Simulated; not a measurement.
The system is EuCd2Sb2.

```
Eu Sb Cd
1.0
     4.74392    0.00000    0.00000
    -2.37196    4.10836    0.00000
     0.00000    0.00000    7.70452
Eu Sb Cd
1 2 2
Direct
  0.00000 0.00000 0.00000
  0.33333 0.66667 0.24559
  0.66667 0.33333 0.75441
  0.33333 0.66667 0.63470
  0.66667 0.33333 0.36530
```

The cell is a database's computed one.

- Program: an electronic-structure code
- Task: relaxation of cell and atoms
- Functional: PBE
- Potentials or basis: built-in PAW
- Cutoff: 420 eV (not typed: the program's choice for these potentials)
- k mesh: 5 × 5 × 3
- Occupations: fermi-dirac, width 0.05 eV
- Spin: collinear spin, ferromagnetic start
- Starting moments: [7.0, 0.0, 0.0, 0.0, 0.0] μB

At the start: volume 30.03 Å³/atom.

Problem. Where does the relaxation end?

Solution. It ends after 5 steps and the volume is 30.36 Å³/atom (+1.1 %); space group P-3m1 (No. 164, to 0.05 Å); moment 6.94 μB per cell.

The path:
```tsv
step	energy change (eV)	largest force (eV/Å)	volume (Å³)
1	0.0000	0.1299	150.16
2	-0.0112	0.1039	152.86
3	-0.0143	0.0055	152.08
4	-0.0145	0.0007	151.80
5	-0.0150	0.0006	151.80
```

Final structure:
```
CELL_PARAMETERS angstrom
4.80064 0.00000 0.00000
-2.40032 4.15748 0.00000
0.00000 0.00000 7.60577
ATOMIC_POSITIONS crystal
Eu 0.00000 0.00000 0.00000
Sb 0.33333 0.66667 0.24214
Sb 0.66667 0.33333 0.75786
Cd 0.33333 0.66667 0.63700
Cd 0.66667 0.33333 0.36300
```

Caveat: the plane-wave basis is chosen anew once the cell has moved, so the energies of steps on either side of that aren't comparable; a cell with one magnetic atom can't hold antiferromagnetic order, which such compounds often take; without U or exact exchange the f levels are misplaced, which can close gaps and shift moments and volumes.

Timing: the PBE cell relaxation behind this (5 atoms in its input) took 52 s (wall time) on 2 threads of Arm Neoverse V1, with a peak memory of 0.58 GiB. Launch command: `dft run input.yaml --threads 2 --pin off --max-ram 5632MiB --backend cpu --events-out ev --progress --plain --runs-dir out`. The host was shared with other jobs. The program was a development build.
